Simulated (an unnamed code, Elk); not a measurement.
# Band table of CuCl

```
Cu Cl
1.0
     1.90530    1.10002    2.96270
    -1.90530    1.10002    2.96270
     0.00000   -2.20005    2.96270
Cu Cl
1 1
Direct
  0.01131 0.01131 0.01131
  0.75569 0.75569 0.75569
```

Atom numbers follow the list: Cu1, Cl2.

Structure from Materials Project entry mp-22914 (possibly hypothetical), not relaxed further. The listed cell was then made from it by scaling, straining or moving an atom.

Level of theory: Elk 11.2.3 with local patches, DFT, PBE, all-electron APW+lo, Dirac cores, scalar-relativistic bands.

Settings: a Γ-centred 8×8×8 k mesh, Fermi–Dirac smearing of 0.0272 eV, R·Kmax = 8 on the mean sphere radius, lmax = 10, no spin polarisation; local orbitals for empty d or f shells were added to the species files; the unnamed code's LAPW agrees with Elk's plain run of this crystal within 0.15 eV in the gap (where the two part, Elk's levels and gaps are left out).

Path points, in fractions of the reciprocal vectors: Γ (0.000, 0.000, 0.000), T (0.500, 0.500, 0.500), H2 (0.741, 0.259, 0.500), H0 (0.500, -0.259, 0.259), L (0.500, 0.000, 0.000), S0 (0.379, -0.379, 0.000), S2 (0.621, 0.000, 0.379), F (0.500, 0.000, 0.500). Levels in eV from the valence-band top; bands 4 to 16, counted from the lowest band of the run. The gap is 0.64 eV, direct at Γ.

```
# k(1/Å) point b4 b5 b6 b7 b8 b9 b10 b11 b12 b13 b14 b15 b16
0.000 Γ -17.36 -5.25 -5.25 -5.10 -1.69 -1.69 -0.01 0.00 0.00 0.64 6.41 6.41 7.16
0.177 - -17.32 -5.25 -5.25 -5.25 -1.70 -1.70 -0.22 -0.04 -0.04 1.00 6.52 6.52 6.92
0.353 - -17.22 -5.64 -5.25 -5.25 -1.71 -1.71 -0.55 -0.14 -0.14 1.67 6.48 6.78 6.78
0.530 - -17.08 -6.12 -5.26 -5.26 -1.70 -1.70 -0.90 -0.29 -0.29 2.31 6.30 6.98 6.98
0.707 - -16.93 -6.54 -5.26 -5.26 -1.67 -1.67 -1.21 -0.45 -0.45 2.66 6.59 6.97 6.97
0.884 - -16.82 -6.84 -5.27 -5.27 -1.61 -1.61 -1.43 -0.59 -0.59 2.76 6.86 6.86 7.10
1.060 T -16.77 -6.95 -5.27 -5.27 -1.59 -1.59 -1.51 -0.65 -0.65 2.77 6.81 6.81 7.34
1.259 - -16.75 -6.88 -5.41 -5.28 -1.65 -1.60 -1.48 -0.78 -0.70 3.16 6.19 7.04 7.66
1.458 - -16.71 -6.69 -5.72 -5.31 -1.77 -1.63 -1.44 -1.03 -0.80 4.02 5.50 7.28 8.13
1.658 - -16.67 -6.46 -6.01 -5.37 -1.88 -1.70 -1.45 -1.22 -0.88 4.84 5.21 7.13 8.74
1.857 H2 -16.66 -6.37 -6.09 -5.40 -1.92 -1.79 -1.48 -1.26 -0.90 4.96 5.53 7.41 8.04
2.033 - -16.67 -6.50 -5.98 -5.33 -1.92 -1.76 -1.49 -1.25 -0.90 4.80 5.31 7.67 8.38
2.209 - -16.68 -6.62 -5.92 -5.20 -1.94 -1.64 -1.52 -1.20 -0.96 4.40 5.10 8.19 9.19
2.385 - -16.68 -6.62 -5.92 -5.20 -1.94 -1.64 -1.52 -1.20 -0.96 4.40 5.10 8.19 9.19
2.561 - -16.67 -6.50 -5.98 -5.33 -1.92 -1.76 -1.49 -1.25 -0.90 4.80 5.31 7.67 8.38
2.737 H0 -16.66 -6.37 -6.09 -5.40 -1.92 -1.79 -1.48 -1.26 -0.90 4.96 5.53 7.41 8.04
2.908 - -16.68 -6.43 -6.04 -5.33 -1.91 -1.77 -1.49 -1.26 -0.85 5.07 5.45 7.28 8.26
3.078 - -16.73 -6.61 -5.83 -5.23 -1.86 -1.71 -1.49 -1.18 -0.77 4.83 5.44 7.07 8.80
3.249 - -16.79 -6.82 -5.53 -5.16 -1.77 -1.65 -1.51 -1.01 -0.68 4.06 5.87 7.18 8.19
3.419 - -16.84 -6.97 -5.26 -5.12 -1.68 -1.61 -1.53 -0.81 -0.60 3.35 6.45 7.25 7.59
3.590 L -16.85 -7.03 -5.16 -5.12 -1.65 -1.59 -1.54 -0.71 -0.57 3.06 6.90 7.12 7.35
3.793 - -16.90 -6.88 -5.16 -5.12 -1.67 -1.62 -1.45 -0.63 -0.50 2.99 6.62 7.15 7.39
3.996 - -17.04 -6.47 -5.19 -5.11 -1.71 -1.67 -1.16 -0.44 -0.34 2.67 6.14 7.14 7.48
4.199 - -17.19 -5.93 -5.22 -5.11 -1.72 -1.69 -0.76 -0.23 -0.17 1.97 6.04 6.91 7.42
4.402 - -17.31 -5.45 -5.24 -5.11 -1.70 -1.69 -0.32 -0.06 -0.05 1.13 6.27 6.56 7.23
4.605 Γ -17.36 -5.25 -5.25 -5.10 -1.69 -1.69 -0.01 0.00 0.00 0.64 6.41 6.41 7.16
4.784 - -17.32 -5.40 -5.25 -5.10 -1.70 -1.69 -0.25 -0.10 -0.02 1.06 6.27 6.55 7.23
4.963 - -17.23 -5.76 -5.27 -5.11 -1.73 -1.68 -0.58 -0.38 -0.08 1.85 6.04 6.87 7.37
5.141 - -17.09 -6.14 -5.37 -5.11 -1.76 -1.66 -0.93 -0.71 -0.20 2.78 5.98 6.89 7.54
5.320 - -16.94 -6.41 -5.58 -5.10 -1.75 -1.65 -1.25 -0.97 -0.36 3.70 6.16 6.46 7.85
5.499 - -16.82 -6.48 -5.87 -5.12 -1.77 -1.72 -1.36 -1.16 -0.57 4.46 5.73 6.84 8.22
5.677 - -16.73 -6.44 -6.11 -5.15 -1.92 -1.67 -1.42 -1.22 -0.78 4.72 5.33 7.63 8.73
5.856 S0 -16.68 -6.63 -5.92 -5.18 -1.95 -1.61 -1.54 -1.19 -0.97 4.33 5.08 8.29 9.47
6.045 - -16.69 -6.53 -5.99 -5.23 -1.93 -1.69 -1.50 -1.23 -0.88 4.73 5.23 7.80 8.74
6.233 - -16.70 -6.48 -5.99 -5.30 -1.90 -1.75 -1.49 -1.25 -0.83 5.10 5.36 7.16 8.53
6.422 - -16.69 -6.53 -5.99 -5.23 -1.93 -1.69 -1.50 -1.23 -0.88 4.73 5.23 7.80 8.74
6.610 S2 -16.68 -6.63 -5.92 -5.18 -1.95 -1.61 -1.54 -1.19 -0.97 4.33 5.08 8.29 9.47
6.743 - -16.67 -6.80 -5.67 -5.20 -1.90 -1.62 -1.53 -1.20 -1.09 3.89 4.82 8.63 10.17
6.876 - -16.66 -6.91 -5.47 -5.22 -1.86 -1.60 -1.49 -1.25 -1.18 3.49 4.65 8.93 10.90
7.008 F -16.66 -6.95 -5.40 -5.23 -1.85 -1.56 -1.47 -1.28 -1.22 3.33 4.59 9.06 11.22
```

Wall times with 2 atoms in the input: unnamed code, 31 s, on one thread of Arm Neoverse N1 or Arm Neoverse V2 (where recorded). The unnamed code was a development build.
